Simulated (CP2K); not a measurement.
# C (C2/m) in CP2K: a series of runs, part 3 of 3

CP2K 2026.2. Earlier steps stand in the parts before.

## 6. Band structure, TB-mBJ

The input, c_bands.inp:

```
&GLOBAL
  PROJECT c_bands
  RUN_TYPE ENERGY
  PRINT_LEVEL LOW
&END GLOBAL
&FORCE_EVAL
  METHOD QS
  &DFT
    BASIS_SET_FILE_NAME BASIS_MOLOPT_UZH
    POTENTIAL_FILE_NAME POTENTIAL_UZH
    &MGRID
      CUTOFF 675
      REL_CUTOFF 60
      NGRIDS 5
    &END MGRID
    &QS
      METHOD GPW
      EPS_DEFAULT 1.0E-9
    &END QS
    &KPOINTS
      SCHEME MONKHORST-PACK 13 13 8
      GAMMA_CENTERED T
      SYMMETRY T
      SYMMETRY_BACKEND SPGLIB
    &END KPOINTS
    &SCF
      SCF_GUESS ATOMIC
      EPS_SCF 1.0E-6
      MAX_SCF 100
      ADDED_MOS 10
      CHOLESKY OFF
      EPS_EIGVAL 1.0E-7
      &DIAGONALIZATION ON
        ALGORITHM STANDARD
      &END DIAGONALIZATION
      &MIXING ON
        METHOD BROYDEN_MIXING
        ALPHA 0.4
        BETA 1.5
        NBUFFER 8
      &END MIXING
      &SMEAR ON
        METHOD FERMI_DIRAC
        ELECTRONIC_TEMPERATURE [K] 116.045
      &END SMEAR
    &END SCF
    &XC
      &XC_FUNCTIONAL
        &MGGA_X_TB09
        &END MGGA_X_TB09
        &LDA_C_PW
        &END LDA_C_PW
      &END XC_FUNCTIONAL
    &END XC
    &PRINT
      &KPOINTS ON
      &END KPOINTS
      &MULLIKEN ON
      &END MULLIKEN
      &MO ON
        ENERGIES T
        OCCUPATION_NUMBERS T
        &EACH
          QS_SCF 0
        &END EACH
        ADD_LAST NUMERIC
      &END MO
      &BAND_STRUCTURE
        FILE_NAME bands.bs
        ADDED_MOS 4
        &KPOINT_SET
          UNITS B_VECTOR
          NPOINTS 8
          SPECIAL_POINT GAMMA 0.00000000 0.00000000 0.00000000
          SPECIAL_POINT Y 0.50000000 0.50000000 -1.00000000
          SPECIAL_POINT F 0.41231949 0.41231949 -1.11902665
          SPECIAL_POINT L 0.50000000 0.50000000 -0.50000000
          SPECIAL_POINT I 0.69359330 0.30640670 -0.50000000
        &END KPOINT_SET
        &KPOINT_SET
          UNITS B_VECTOR
          NPOINTS 8
          SPECIAL_POINT I1 0.30640670 -0.30640670 0.50000000
          SPECIAL_POINT Z 0.00000000 0.00000000 0.50000000
          SPECIAL_POINT F1 0.58768051 0.58768051 0.11902665
        &END KPOINT_SET
        &KPOINT_SET
          UNITS B_VECTOR
          NPOINTS 8
          SPECIAL_POINT Y 0.50000000 0.50000000 -1.00000000
          SPECIAL_POINT X1 0.61048975 0.38951025 -1.00000000
        &END KPOINT_SET
        &KPOINT_SET
          UNITS B_VECTOR
          NPOINTS 8
          SPECIAL_POINT X 0.38951025 -0.38951025 0.00000000
          SPECIAL_POINT GAMMA 0.00000000 0.00000000 0.00000000
          SPECIAL_POINT N 0.50000000 0.00000000 -0.50000000
        &END KPOINT_SET
        &KPOINT_SET
          UNITS B_VECTOR
          NPOINTS 8
          SPECIAL_POINT M 0.50000000 0.00000000 0.00000000
          SPECIAL_POINT GAMMA 0.00000000 0.00000000 0.00000000
        &END KPOINT_SET
      &END BAND_STRUCTURE
    &END PRINT
  &END DFT
  &SUBSYS
    &CELL
      A 2.4564546488 0.0000000000 0.0000000000
      B 1.2281170908 2.1274157688 0.0000000000
      C -1.1942914689 -0.6895657577 3.5028300786
      PERIODIC XYZ
    &END CELL
    &COORD
      SCALED
      C   0.1666444700 0.1666444700 0.9999069600
      C   0.8333555300 0.8333555300 0.0000930400
    &END COORD
    &KIND C
      BASIS_SET TZVP-MOLOPT-PBE-GTH-q4
      POTENTIAL GTH-PBE-q4
    &END KIND
    &PRINT
      &ATOMIC_COORDINATES ON
      &END ATOMIC_COORDINATES
      &CELL ON
      &END CELL
    &END PRINT
  &END SUBSYS
  &PRINT
    &FORCES ON
    &END FORCES
  &END PRINT
&END FORCE_EVAL
```

Potentials or basis: POTENTIAL_UZH C GTH-PBE-q4; TZVP-MOLOPT-PBE-GTH basis.

The run is started by

```sh
> OMP_NUM_THREADS=1 cp2k.psmp -i c_bands.inp -o c_bands.out
```

c_bands.out:

```text

 CP2K| version string:                                       CP2K version 2026.2
 CP2K| Input file name                                               c_bands.inp

 GLOBAL| Force Environment number                                              1
 GLOBAL| Basis set file name                                    BASIS_MOLOPT_UZH
 GLOBAL| Potential file name                                       POTENTIAL_UZH
 GLOBAL| MM Potential file name                                     MM_POTENTIAL
 GLOBAL| Coordinate file name                                      __STD_INPUT__
 GLOBAL| Method name                                                        CP2K
 GLOBAL| Project name                                                    c_bands
 GLOBAL| Run type                                                         ENERGY
 GLOBAL| FFT library                                                       FFTW3
 GLOBAL| Diagonalization library                                       ScaLAPACK
[... 5 lines left out ...]
 GLOBAL| Total number of message passing processes                             1
 GLOBAL| Number of threads for this process                                    1
 GLOBAL| CPU model name                          AMD EPYC 7R43 64-Core Processor

 CELL| Volume [angstrom^3]:                                            18.305441
 CELL| Vector a [angstrom]:       2.456     0.000     0.000   |a| =     2.456455
 CELL| Vector b [angstrom]:       1.228     2.127     0.000   |b| =     2.456455
 CELL| Vector c [angstrom]:      -1.194    -0.690     3.503   |c| =     3.764525
 CELL| Angle (b,c), alpha [degree]:                                   108.496630
 CELL| Angle (a,c), beta  [degree]:                                   108.496630
 CELL| Angle (a,b), gamma [degree]:                                    60.002969
 CELL| Numerically orthorhombic:                                              NO
 CELL| Periodicity                                                           XYZ

 CELL_REF| Volume [angstrom^3]:                                        18.305441
 CELL_REF| Vector a [angstrom     2.456     0.000     0.000   |a| =     2.456455
 CELL_REF| Vector b [angstrom     1.228     2.127     0.000   |b| =     2.456455
 CELL_REF| Vector c [angstrom    -1.194    -0.690     3.503   |c| =     3.764525
 CELL_REF| Angle (b,c), alpha [degree]:                               108.496630
 CELL_REF| Angle (a,c), beta  [degree]:                               108.496630
 CELL_REF| Angle (a,b), gamma [degree]:                                60.002969
 CELL_REF| Numerically orthorhombic:                                          NO
 CELL_REF| Periodicity                                                       XYZ
[... 9 lines left out ...]
 TOTAL NUMBERS AND MAXIMUM NUMBERS

  Total number of            - Atomic kinds:                                   1
                             - Atoms:                                          2
                             - Shell sets:                                     2
                             - Shells:                                        14
                             - Primitive Cartesian functions:                 10
                             - Cartesian basis functions:                     36
                             - Spherical basis functions:                     34

  Maximum angular momentum of- Orbital basis functions:                        2
                             - Local part of the GTH pseudopotential:          2
                             - Non-local part of the GTH pseudopotential:      0

 MODULE QUICKSTEP: ATOMIC COORDINATES IN ANGSTROM

   Atom Kind Element         X             Y             Z       Z(eff)     Mass
      1    1 C     6     -0.580167     -0.334980      3.502504   4.0000  12.0107
      2    1 C     6      3.070447      1.772830      0.000326   4.0000  12.0107

 SCF PARAMETERS         Density guess:                                    ATOMIC
[... 98 lines left out ...]
     7 Broy./Diag. 0.40E+00    6.5     0.00232227        -8.3336223322  2.81E-03
     8 Broy./Diag. 0.40E+00    6.4     0.00031309        -8.3322381752  1.38E-03
     9 Broy./Diag. 0.40E+00    6.5     0.00031797        -8.3317992224  4.39E-04
    10 Broy./Diag. 0.40E+00    6.4     0.00015492        -8.3325982915 -7.99E-04
    11 Broy./Diag. 0.40E+00    6.2     0.00004372        -8.3321041069  4.94E-04
    12 Broy./Diag. 0.40E+00    6.0     0.00001198        -8.3322166848 -1.13E-04
    13 Broy./Diag. 0.40E+00    6.4     0.00000868        -8.3321943267  2.24E-05
    14 Broy./Diag. 0.40E+00    6.4     0.00000162        -8.3322189697 -2.46E-05
    15 Broy./Diag. 0.40E+00    6.3     0.00000020        -8.3322170213  1.95E-06

  *** SCF run converged in    15 steps ***

  Electronic density on regular grids:         -7.9999999974        0.0000000026
  Core density on regular grids:                7.9999999940       -0.0000000060
  Total charge density on r-space grids:       -0.0000000034
  Total charge density g-space grids:          -0.0000000034

  Overlap energy of the core charge distribution:               0.00000038902515
  Self energy of the core charge distribution:                -26.66343361667065
  Core Hamiltonian energy:                                      7.93712429698516
  Hartree energy:                                              10.83082595892759
  Exchange-correlation energy:                                 -0.43673404958381
  Electronic entropic energy:                                  -0.00000000000000
  Fermi energy:                                                 0.21296507611077

  Total energy:                                                -8.33221702131657
  Total energy (extrapolated to T->0):                         -8.33221702131657

 MO| EIGENVALUES AND OCCUPATION NUMBERS FOR K POINT 1
 MO|
 MO|  Index      Eigenvalue [a.u.]        Eigenvalue [eV]             Occupation
 MO|      1              -0.381796             -10.389198               2.000000
 MO|      2              -0.308823              -8.403499               2.000000
 MO|      3              -0.063578              -1.730033               2.000000
 MO|      4               0.096980               2.638956               2.000000
 MO|      5               0.290353               7.900908               0.000000
 MO|      6               0.490541              13.348290               0.000000
 MO|      7               0.667359              18.159763               0.000000
 MO|      8               0.698934              19.018960               0.000000
 MO|      9               0.979134              26.643592               0.000000
 MO|     10               1.005523              27.361669               0.000000
 MO|     11               1.123763              30.579133               0.000000
 MO|     12               1.225647              33.351545               0.000000
 MO|     13               1.305610              35.527449               0.000000
[... 263 lines left out ...]
 MO|      4               0.105459               2.869685               2.000000
 MO|      5               0.293299               7.981078               0.000000
 MO|      6               0.514003              13.986744               0.000000
 MO|      7               0.560586              15.254325               0.000000
 MO|      8               0.815532              22.191749               0.000000
 MO|      9               0.907324              24.689543               0.000000
 MO|     10               1.008906              27.453741               0.000000
 MO|     11               1.126782              30.661292               0.000000
 MO|     12               1.257221              34.210710               0.000000
 MO|     13               1.306355              35.547735               0.000000
 MO|     14               1.532199              41.693265               0.000000
 MO| Sum:                                                               8.000000
 MO| E(Fermi):            0.212965 a.u.          5.795074 eV
 MO| Band gap:            0.187840 a.u.          5.111393 eV

 [... the levels of further k-points ...]

 !-----------------------------------------------------------------------------!
                     Mulliken Population Analysis

 #  Atom  Element  Kind  Atomic population                           Net charge
       1     C        1          4.000000                             -0.000000
       2     C        1          4.000000                             -0.000000
 # Total charge                              8.000000                 -0.000000

 !-----------------------------------------------------------------------------!

 KPOINTS| Band Structure Calculation
 KPOINTS| Number of k-point sets                                               5
 KPOINTS| Number of added MOs/bands                                            4
 KPOINTS| Number of k-points in set    1                                      33
 KPOINTS| In units of b-vector [2pi/Bohr]
 KPOINTS| Special point     1       GAMMA     0.000000     0.000000     0.000000
 KPOINTS| Special point     2           Y     0.500000     0.500000    -1.000000
 KPOINTS| Special point     3           F     0.412319     0.412319    -1.119027
 KPOINTS| Special point     4           L     0.500000     0.500000    -0.500000
 KPOINTS| Special point     5           I     0.693593     0.306407    -0.500000
 KPOINTS| Number of k-points in set    2                                      17
 KPOINTS| In units of b-vector [2pi/Bohr]
 KPOINTS| Special point     1          I1     0.306407    -0.306407     0.500000
 KPOINTS| Special point     2           Z     0.000000     0.000000     0.500000
 KPOINTS| Special point     3          F1     0.587681     0.587681     0.119027
 KPOINTS| Number of k-points in set    3                                       9
 KPOINTS| In units of b-vector [2pi/Bohr]
 KPOINTS| Special point     1           Y     0.500000     0.500000    -1.000000
 KPOINTS| Special point     2          X1     0.610490     0.389510    -1.000000
 KPOINTS| Number of k-points in set    4                                      17
 KPOINTS| In units of b-vector [2pi/Bohr]
 KPOINTS| Special point     1           X     0.389510    -0.389510     0.000000
 KPOINTS| Special point     2       GAMMA     0.000000     0.000000     0.000000
 KPOINTS| Special point     3           N     0.500000     0.000000    -0.500000
 KPOINTS| Number of k-points in set    5                                       9
 KPOINTS| In units of b-vector [2pi/Bohr]
 KPOINTS| Special point     1           M     0.500000     0.000000     0.000000
 KPOINTS| Special point     2       GAMMA     0.000000     0.000000     0.000000

 ENERGY| Total FORCE_EVAL ( QS ) energy [hartree]             -8.332217021316573
```

Wall time 99 s (1 thread of AMD EPYC 7R43 (Zen 3), shared host); peak memory 0.31 GiB.

What came out:

* Band gap on the k mesh: 0.94 eV, indirect (least direct gap 0.95 eV)
* Band gap along the path: 0.68 eV, indirect (least direct gap 0.71 eV)

Levels at the corners of the path, in eV from the valence-band top:
```csv
point,band 1,band 2,band 3,band 4,band 5,band 6,band 7,band 8,band 9
Γ,-20.60,-6.86,-3.46,-3.45,4.94,8.66,8.67,13.29,13.88
Y,-15.08,-14.01,-6.96,-2.46,1.67,8.05,14.13,15.31,21.53
F,-16.54,-12.32,-6.77,-2.86,2.91,8.18,10.38,18.41,20.32
L,-15.15,-14.06,-6.92,-1.90,2.27,8.19,12.55,13.23,21.78
I,-14.10,-12.80,-10.98,-0.98,1.45,13.22,13.91,15.20,18.10
I1,-14.10,-12.80,-10.98,-0.98,1.45,13.22,13.91,15.20,18.10
Z,-20.40,-8.53,-3.47,-3.47,8.63,8.63,10.39,13.45,13.80
F1,-16.54,-12.32,-6.77,-2.86,2.91,8.18,10.38,18.41,20.32
Y,-15.08,-14.01,-6.96,-2.46,1.67,8.05,14.13,15.31,21.53
X1,-14.32,-13.34,-9.90,-1.34,1.50,11.92,13.05,15.83,17.95
X,-14.32,-13.34,-9.90,-1.34,1.50,11.92,13.05,15.83,17.95
Γ,-20.60,-6.86,-3.46,-3.45,4.94,8.66,8.67,13.29,13.88
N,-15.08,-14.00,-6.96,-2.50,1.62,8.05,14.27,15.54,21.45
M,-15.16,-14.06,-6.92,-1.85,2.33,8.20,12.41,13.10,21.78
Γ,-20.60,-6.86,-3.46,-3.45,4.94,8.66,8.67,13.29,13.88
```

Caveat: this is a model potential without an energy functional, so only levels have meaning; the potentials were made for another functional, which shifts forces and pressure; the mesh misses the band edges, which the band path finds closer together; the basis of atomic orbitals isn't converged, which shifts pressures, moduli and gaps.

## 7. The runs side by side

| level | potentials or basis | smearing | EPS_DEFAULT | NGRIDS | potentials | points a segment of the path (NPOINTS) | bands added on the path | gap on the mesh (eV) | pressure (GPa) |
| --- | --- | --- | --- | --- | --- | --- | --- | --- | --- |
| PBE | POTENTIAL_UZH C GTH-PBE-q4; TZVP-MOLOPT-PBE-GTH basis | fermi-dirac 0.05 eV | 1.0E-9 | 4 | C GTH-PBE-q4 of POTENTIAL_UZH | 6 | 2 | - | 4.9 |
| LDA | GTH_POTENTIALS C GTH-PADE-q4; TZVP-MOLOPT-PBE-GTH basis | fermi-dirac 0.0259 eV | 1.0E-9 | 4 | C GTH-PADE-q4 of GTH_POTENTIALS | 8 | 6 | 0.91 | -3.5 |
| PBEsol | POTENTIAL_UZH C GTH-PBE-q4; TZVP-MOLOPT-PBE-GTH basis | fermi-dirac 0.01 eV | 1.0E-10 | 5 | C GTH-PBE-q4 of POTENTIAL_UZH | 10 | 4 | - | 3.9 |
| TB-mBJ | POTENTIAL_UZH C GTH-PBE-q4; TZVP-MOLOPT-PBE-GTH basis | fermi-dirac 0.01 eV | 1.0E-9 | 5 | C GTH-PBE-q4 of POTENTIAL_UZH | 8 | 4 | 0.94 | - |

Alike in all rows: task band structure; no spin polarisation; cell as given; k mesh 13 × 13 × 8.

Caveats: the basis of atomic orbitals isn't converged, which shifts pressures, moduli and gaps; this functional lacks dispersion, which binds the layers, so the pressure and a relaxed spacing across them are unreliable (some runs); the mesh misses the band edges, which the band path finds closer together (some runs); the potentials were made for another functional, which shifts forces and pressure (some runs); this is a model potential without an energy functional, so only levels have meaning (some runs).

Absolute energies hang on the potentials; compare differences alone.
